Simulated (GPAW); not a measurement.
Crystal: BaO.

```xyz
2
Lattice="0.0000 2.7500 2.7500 2.7500 0.0000 2.7500 2.7500 2.7500 0.0000" Properties=species:S:1:pos:R:3 pbc="T T T"
Ba    0.0000    0.0000    0.0000
O     2.7500    2.7500    2.7500
```

Base run:

```yaml
Program: GPAW 26.7.0
Functional: TB-mBJ
Potentials_or_basis: GPAW PAW data sets for LDA (gpaw-data 1.2.1)
Cutoff: 800 eV
Basis: pw
k_mesh: 8 × 8 × 8
Occupations: fermi-dirac, width 0.05 eV
Spin: no spin polarisation
```

Its results: band gap on the k mesh 3.27 eV, direct.

Problem. The run is repeated on the same cell with these changes: functional from TB-mBJ to r2SCAN; potentials or basis from GPAW PAW data sets for LDA (gpaw-data 1.2.1) to GPAW PAW data sets (gpaw-data 1.2.1). What comes out?

Solution. Band gap on the k mesh 2.25 eV, direct.

Caveats: spin-orbit coupling is left out, which moves the levels of the heavy elements; a model potential gives levels but no total energy (some runs).

Wall-clock times with 2 atoms in the input: TB-mBJ single point, 2.4 min; r2SCAN band structure, 3.8 min. They ran on one thread of Intel Xeon Platinum 8375C (Ice Lake). The times give a sense of scale, and aren't a controlled comparison. The hosts were shared with other jobs, which can slow a run.
